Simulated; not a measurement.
Crystal: TlBr.

```
CELL_PARAMETERS angstrom
0.00000 3.34204 3.34204
3.34204 0.00000 3.34204
3.34204 3.34204 0.00000
ATOMIC_POSITIONS crystal
Tl 0.00000 0.00000 0.00000
Br 0.50000 0.50000 0.50000
```

The cell comes from a database or a generator and needn't be the stable form of this composition.

| Property | Result |
| --- | --- |
| Program | unnamed code |
| Task | relaxation of cell and atoms |
| Functional | PBEsol |
| Potentials or basis | all-electron LAPW, scalar-relativistic |
| Basis error allowed | 0.001 eV/atom |
| k mesh | 5 × 5 × 5 |
| Occupations | fermi-dirac, width 0.05 eV |
| Spin | no spin polarisation |

At the start: volume 37.33 Å³/atom.

Where does the relaxation end?

Over 5 steps the energy falls by 7.2 meV/atom and the volume is 35.22 Å³/atom (-5.6 %); space group Fm-3m (No. 225, to 0.05 Å).

The path:
```
step  energy change (eV)  largest force (eV/Å)  volume (Å³)
   1              0.0000                0.0000        74.66
   2             -0.0115                0.0000        72.28
   3             -0.0144                0.0000        70.23
   4             -0.0145                0.0000        70.45
   5             -0.0145                0.0000        70.45
```

Final structure:
```yaml
crystal:
  lattice:
    - [0.00000, 3.27803, 3.27803]
    - [3.27803, 0.00000, 3.27803]
    - [3.27803, 3.27803, 0.00000]
  atoms:
    - { symbol: Tl, position: [0.00000, 0.00000, 0.00000] }
    - { symbol: Br, position: [0.50000, 0.50000, 0.50000] }
```

The PBEsol cell relaxation behind this (2 atoms in its input) took 12 s on one thread of Arm Neoverse V1, with a peak memory of 0.26 GiB. The command was `dft run input.yaml --threads 1 --pin off --max-ram 3072MiB --backend cpu --events-out ev --progress --plain --runs-dir out`. The host was shared, so the time is rough. The program was a development build.
